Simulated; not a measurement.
## CrWN2 (R3m): field of 200 T on the spins

These are results of DFT, LDA, PAW with the program's default frozen-core files, scalar-relativistic, not measurements.

Command: `dft run input.yaml --threads 2 --pin off --max-ram 6144MiB --backend cpu --events-out ev --progress --plain --runs-dir out`

```yaml
crystal:
  lattice:
    - [1.4284568561, 0.8247199504, 5.3295469576]
    - [-1.4284568561, 0.8247199504, 5.3295469576]
    - [0.0, -1.6494399008, 5.3295469576]
  atoms:
    - { symbol: Cr, position: [0.167906, 0.167906, 0.167906], spin: 0.2 }
    - { symbol: W, position: [0.001612, 0.001612, 0.001612] }
    - { symbol: "N", position: [0.583049, 0.583049, 0.583049] }
    - { symbol: "N", position: [0.752632, 0.752632, 0.752632] }
magnetization:
  spin_polarized: true
  magnetic_field: 200
kpoints:
  mp_grid: { grid: [12, 12, 12] }
scf:
  occupations: { method: fermi_dirac, width: 0.03 }
  convergence: { dr2_threshold: 1.0e-10 }
  lower_state_search: "off"
hamiltonian:
  xc: lda
  pseudopotentials: { kind: paw }
output:
  forces: true
  stress: true
  eigenvalues: true
  write_density: true
  write_potential: true
  elf: true
  volumetric_format: npy
```

The program prints:

```
basis.fft_grid_basis auto: the FFT boxes are laid along the combinations [[1, -1, 0], [0, 1, 0], [0, -1, 1]] of the cell's own vectors, 2.857, 5.579 and 2.857 Å long. The dense box has 20×40×20 points. Along the cell's own vectors, as sized, it would have 40×40×40, 4.00 times as many. Of the 6 symmetry operations that the crystal satisfies within crystal.symmetry.tolerance (time reversal apart; of …
Engine: dft
Pseudopotentials: kind: paw
Pseudopotential: Cr, paw, valence charge 14, recommended cutoff 420 eV (normal), Cr.paw
Pseudopotential: W, paw, valence charge 14, recommended cutoff 420 eV (normal), W.paw
Pseudopotential: N, paw, valence charge 5, recommended cutoff 420 eV (normal), N.paw
Functional definition: SPW92
  exchange = slater_x
  correlation = pw_c
Crystal: 4 atoms, lattice volume = 37.672 Å³
Basis set: ecut = 420 eV, 749 PW (Γ), FFT grids on a1−a2, a2, −a2+a3
Bands: 24, of which v1, the nominal top of the filled ones, is band 19 counted from 1 (18 counted from 0)
Symmetry: 6 space group operations
Space group: R3m (ITA 160), of the structure as read, at distance tolerance 3.4e-5 Å
Magnetic group: BNS 160.65 (UNI 1295), of the structure as read, at distance tolerance 3.4e-5 Å
k-points: 189 of 1728 (time reversal used)
Non-local potential: Cr, projectors of the file, l = 0: 3, l = 1: 2, l = 2: 3, l = 3: 1
Non-local potential: W, projectors of the file, l = 0: 3, l = 1: 2, l = 2: 2, l = 3: 1
Non-local potential: N, projectors of the file, l = 0: 2, l = 1: 2, l = 2: 1
PAW form: soft (Blöchl's): semilocal exchange-correlation on the pseudo side does not see the compensation charge
PAW frozen core: Cr, regenerated for the run's functional, and the local potential with it (the file was generated under x = pbe(κ = 0.804, μ = 0.2195149727645171), c = pbe(β = 0.06672455060314922))
PAW frozen core: W, regenerated for the run's functional, and the local potential with it (the file was generated under x = pbe(κ = 0.804, μ = 0.2195149727645171), c = pbe(β = 0.06672455060314922))
PAW frozen core: N, regenerated for the run's functional, and the local potential with it (the file was generated under x = pbe(κ = 0.804, μ = 0.2195149727645171), c = pbe(β = 0.06672455060314922))
PAW one-centre angular grid: Cr, 590 points (default); XC on 64 Gauss nodes
PAW one-centre angular grid: W, 590 points (default); XC on 64 Gauss nodes
PAW one-centre angular grid: N, 110 points (default); XC on 64 Gauss nodes
Initial density: superposition of atomic densities (chi_scale 0.1, normalization cell, long waves kept (reshape's long-wave potential 0.35 eV rms))
Starting moments: Σ|m| = 0.2 μB on 1 of 4 sites
Magnetic field: 200 T along the axis of the moments, on the spin alone (11.5768 meV per μB along it)
Initial wavefunctions: pseudopotential atomic-orbital guess
Functional: x = slater, c = lda
SCF iter   1: F=—  HF=-14207.161757 eV  |F-HF|=—  |Δ(HF+E_count)|=         —  Δρ=1.12e-1 (↑1.12e-1 ↓1.06e-1)  dr2=5.19e1  dr2_m=6.15e-3  M=0.273 μB ∫|m|=0.278 μB  β_m=1.00  ethr=3.10e-3  ⟨swp⟩=5.0  Hψ=33665  notcnv=0
preconditioner: auto → Kerker (q_TF=auto, 2.732 Å⁻¹)  [metal: Δε(μ)=0.002 eV  Ē_g=9.119 eV  σ=0.030 eV  W_gap=0.02  n_scr=16 (ndim 8)  ℏωp=28.4 eV  f_vac=0.000  D(μ)=4.13/eV (n_scr^D=48)]
spin=Collinear: Kerker preconditioning applied to the charge; magnetization (m = ρ↑ − ρ↓) channel mixes plain (no charge-response kernel on spin).
SCF iter   2: F=—  HF=-14203.881549 eV  |F-HF|=—  |Δ(HF+E_count)|=    3.28e0  Δρ=5.74e-2 (↑5.74e-2 ↓5.03e-2)  dr2=5.43e0  dr2_m=9.95e-3  M=0.165 μB ∫|m|=0.169 μB  β_m=0.30  ethr=3.10e-3  ⟨swp⟩=3.0  Hψ=22001  notcnv=0
[...]
SCF iter  21: F=—  HF=-14202.625285 eV  |F-HF|=—  |Δ(HF+E_count)|=   9.15e-9  Δρ=5.19e-6 (↑3.69e-6 ↓5.19e-6)  dr2=6.61e-9  dr2_m=5.40e-9  M=0.449 μB ∫|m|=0.462 μB  β_m=0.86  ethr=2.17e-10  ⟨swp⟩=2.2  Hψ=12224  notcnv=0  defer=13
SCF iter  22: F=—  HF=-14202.625285 eV  |F-HF|=—  |Δ(HF+E_count)|=   5.76e-9  Δρ=8.65e-7 (↑8.65e-7 ↓8.45e-7)  dr2=1.35e-9  dr2_m=9.37e-11  M=0.449 μB ∫|m|=0.462 μB  β_m=0.88  ethr=1.74e-11  ⟨swp⟩=2.0  Hψ=15570  notcnv=0  defer=13
[...]
Internal energy: -14202.618238 eV  (E = F + TS)
E sigma→0 (E₀):  -14202.621762 eV
Entropy (-TS):   -0.007047 eV (-1.762 meV/atom)
Fermi energy:    20.233323 eV
--- Per-component energies (eV) ---
  E_band       = -179.855304
  E_kinetic    = 1058.220117
  E_local      = -2101.456797  (includes V_loc(G=0)·N_el)
  E_nonlocal   = 182.733141
  E_hartree    = 830.355384
  E_xc         = -523.502733
  E_vxc        = -569.876902  (∫ρ·V_xc dr)
  E_paw        = -9686.596227  (= ΣΔE_a)
  E_vpaw       = -410.180751  (= ΣTr[D̂ρ^β])
  E_aug_tail   = 0.000415  (compensation charges beyond the density's cutoff)
  E_zeeman     = -0.005196  (= −μ_B·B·M)
  E_ewald      = -3963.174708
  E_core_change = 0.808366  (= ΣΔE_core)
  E_smearing   = -0.007047  (= −TS)
  E_closure    = 0.000000  (closes the sum)
  Σ components = -14202.625285   (vs F -14202.625285, Δ=0.00e0)
--- Forces (eV/Å), atoms counted from 1 ---
  atom   1  Cr     0.00000000     0.00000000    -0.11704780
  atom   2  W      0.00000000     0.00000000     0.07206878
  atom   3  N      0.00000000    -0.00000000     0.16737720
  atom   4  N      0.00000000    -0.00000000    -0.12239439
  max |Σ_I F_I| component: 3.79e-6 eV/Å
--- Stress (GPa, compression-positive) ---
      -19.297740       0.000000       0.000000
        0.000000     -19.297740      -0.000000
        0.000000      -0.000000     -22.465434
  P = ⅓ Tr σ = -20.3536 GPa (-203.536 kbar)
--- Band table (eV; the first three rows and the last of 378) ---
  k-point 0 ↑: bands = ["-55.3467", "-51.6736", "-23.5317", "-23.2219", "-23.2219", "-19.8403", "-19.1459", "-19.1459", "1.6591", "4.3989", "10.0832", "14.9965", "14.9965", "15.0437", "15.0437", "16.1322", "16.9356", "19.1753", "19.1753", "20.0982", "20.0982", "20.6871", "21.4580", "21.4580"]
  k-point 1 ↑: bands = ["-55.3418", "-51.6713", "-23.5280", "-23.2396", "-23.2259", "-19.8284", "-19.2146", "-19.1610", "1.8084", "4.3661", "10.2857", "14.6031", "14.8935", "14.9094", "15.1928", "16.1478", "16.6392", "19.0375", "19.2102", "19.9048", "20.3421", "20.7001", "21.5506", "21.6734"]
  k-point 2 ↑: bands = ["-55.3283", "-51.6650", "-23.5177", "-23.2878", "-23.2370", "-19.7959", "-19.3990", "-19.2020", "2.2265", "4.2790", "10.8121", "13.7610", "14.4936", "14.7434", "15.4067", "15.7073", "16.6272", "18.5726", "19.3417", "19.6976", "20.2607", "21.1171", "21.9362", "22.1265"]
  k-point 188 ↓: bands = ["-55.3167", "-51.2210", "-23.1402", "-22.7510", "-22.7510", "-19.8272", "-19.1146", "-19.1146", "2.3859", "3.3451", "11.8982", "13.5887", "14.4023", "14.4023", "16.2925", "16.2925", "18.6726", "18.6726", "18.7293", "19.6769", "19.6769", "20.0141", "22.6168", "22.6168"]
```

Site moments (μB): Cr1 0.37, W2 0.01, N3 0.00, N4 0.00. Cell moment 0.45 μB.

The magnetic group in the log treats spin as a scalar label, without spin–orbit coupling.

The PAW files were made with PBE; the program remakes their cores once for the run's functional and then keeps them frozen. The runs typed with the search for lower states off end where their start leads. Spin–orbit coupling is left out although heavy atoms are present. The magnetic state is the one that this cell and start allow. It needn't be the compound's measured order, which may need a larger cell or be absent.

It took 30 s on 2 threads of Intel(R) Xeon(R) 6975P-C (Granite Rapids), with other jobs on the host, peak memory 0.63 GiB.
